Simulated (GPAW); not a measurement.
Runs of GPAW 26.7.0 on TaSe2. The structure is trigonal, space group P-3m1 (No. 164). Conventional cell: a = 3.510 Å, b = 3.510 Å, c = 6.600 Å, α = 90.00°, β = 90.00°, γ = 120.00°. Around Ta (site symmetry -3m) lie 6 Se at 2.60 Å. Around Se (site symmetry 3m) lie 3 Ta at 2.60 Å. The cell is a database's computed one.

```csv
task,level,potentials or basis,spin,cell,k mesh,smearing,optimizer,fmax,max steps,convergence,band path,gap on the mesh (eV),pressure (GPa),largest force (eV/Å)
relaxation of cell and atoms,PBE,"GPAW PAW data sets (gpaw-data 1.2.1), pw",off,relaxed,9 × 9 × 4,fermi-dirac 0.05 eV,BFGS,0.01 eV/Å,100,density=1e-05 forces=0.0001,-,none,0.0,-
single point,PBE,"GPAW PAW data sets (gpaw-data 1.2.1), pw",off,as given,9 × 9 × 4,gaussian 0.011 eV,-,-,-,-,-,none,1.4,0.34
band structure,PBE,"GPAW PAW data sets (gpaw-data 1.2.1), pw","SOC, no magnetisation",as given,7 × 7 × 3,fermi-dirac 0.05 eV,-,-,-,-,"GMKGALHA,LM,KH",-,1.4,(b)
band structure,LDA,"the program's PAW data sets (release 1.2.1) made for this functional, pw",off,as given,9 × 9 × 4,fermi-dirac 0.05 eV,-,-,-,-,"GMKGALHA,LM,KH",-,-5.0,0.21
band structure,PBE,"GPAW PAW data sets (gpaw-data 1.2.1), pw",off,as given,9 × 9 × 4,fermi-dirac 0.05 eV,-,-,-,-,"GMKGALHA,LM,KH",-,1.4,(a)
```

Alike in all rows: cutoff (eV) 600.

Task: Fill in the values left out.

Result: (a) 0.33; (b) 0.35.

Caveats: this functional lacks dispersion, which binds the layers, so the pressure and a relaxed spacing across them are unreliable (some runs); spin-orbit coupling is left out, which moves the levels of the heavy elements (some runs); the real-space grid changes only in steps as the cell moves (some runs); spin-orbit coupling was added after a scalar SCF, so levels and gaps hold it while energy, forces, pressure and moments don't (some runs); this program's spin-orbit splittings come out too wide for heavy elements (some runs).

A k mesh can miss the band edges, and rows without SOC leave out spin-orbit coupling on Se, Ta.

A gap of «none» marks a metal or a gap under the smearing width.

Wall time of the runs with 3 atoms in the input: PBE single point, 24 s; PBE band structure (2 runs), 37 to 61 s each; LDA band structure, 68 s; PBE cell relaxation, 5 min. They ran on one thread of Intel Xeon Platinum 8488C (Sapphire Rapids). The times give a sense of scale, and aren't a controlled comparison. The hosts were shared, so the times are rough.
